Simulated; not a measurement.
# Field gradients of K2Si3SnO9 from run to run

Cell of run 1: a measured structure from the Crystallography Open Database (COD), taken as it stands.

Space group P6_3/m (No. 176); a = 6.8600, c = 10.1200 Å, γ = 120.00°.

```csv
site,Wyckoff,site symmetry,x,y,z
K,4f,3..,0.3333,0.6667,0.0579
Si,6h,m..,0.3847,0.2546,0.2500
Sn,2b,-3..,0.0000,0.0000,0.0000
O13,6h,m..,0.4933,0.0869,0.2500
O19,12i,1,0.2539,0.2439,0.1076
```

One atom of each set is listed.

Relaxed positions (PBE, cell held):

K (0.3333, 0.6667, 0.0546)
Si (0.3815, 0.2582, 0.2500)
Sn (0.0000, 0.0000, 0.0000)
O13 (0.4815, 0.0833, 0.2500)
O19 (0.2541, 0.2436, 0.1132)

All runs are DFT with the program (plane waves and PAW, scalar-relativistic unless spin–orbit coupling is named, Γ-centred meshes, Fermi–Dirac smearing where given) in this cell.

Run 1: PBE, atoms as given; 420 eV, 4×4×3 k-points, smearing 0.02 eV.
Run 2: PBE, atoms relaxed; 420 eV, 4×4×3 k-points, smearing 0.02 eV.
Run 3: r2SCAN, at the relaxed atoms; 500 eV, 4×4×3 k-points, smearing 0.02 eV.

```json
{"run": "1", "K V_zz (η)": "3.58 (0.00)", "Si V_zz (η)": "1.62 (0.60)", "Sn V_zz (η)": "0.060 (0.00)", "O13 V_zz (η)": "7.97 (0.31)", "O19 V_zz (η)": "8.11 (0.48)"}
{"run": "2", "K V_zz (η)": "?", "Si V_zz (η)": "?", "Sn V_zz (η)": "?", "O13 V_zz (η)": "?", "O19 V_zz (η)": "?"}
{"run": "3", "K V_zz (η)": "3.32 (0.00)", "Si V_zz (η)": "3.15 (0.93)", "Sn V_zz (η)": "-1.65 (0.00)", "O13 V_zz (η)": "7.91 (0.44)", "O19 V_zz (η)": "7.77 (0.41)"}
```

V_zz in 10²¹ V/m².

(1) Estimate the row of run 2.

Answers

(1) K: 3.10 (0.00); Si: 3.14 (0.91); Sn: -1.90 (0.00); O13: 8.04 (0.43); O19: 7.97 (0.40). It lies nearest to run 3, from whose tensors on these sites it differs by 0.25 at most (largest principal value of the difference, on Sn). Taken one at a time, the positions of the atoms (as given or relaxed) move the tensors on these sites by up to 1.96 (largest principal value of the change, on Sn), the functional (r2SCAN with its higher cutoff) by 0.25 (Sn).

Without spin–orbit coupling (the program notes it for Sn) the gradients can shift by some per cent, and by up to a factor of two, as the program warns. With these PAW files V_zz is typically within 2 to 3 % of all-electron values, but misses above 10 % occur on Sn. In runs 1, 3 the atoms aren't at the calculated equilibrium (largest force 2.8, 0.37 eV/Å).

Cost: 3 timed runs behind this (inputs of 30 atoms) needed 36 s to 2.7 min of wall time each, on one thread of Arm Neoverse V2. Launch command: `dft run input.yaml --threads 1 --pin off --max-ram 3072MiB --backend cpu --events-out ev --progress --plain --runs-dir out`. The hosts were shared with other jobs. The program was a development build.
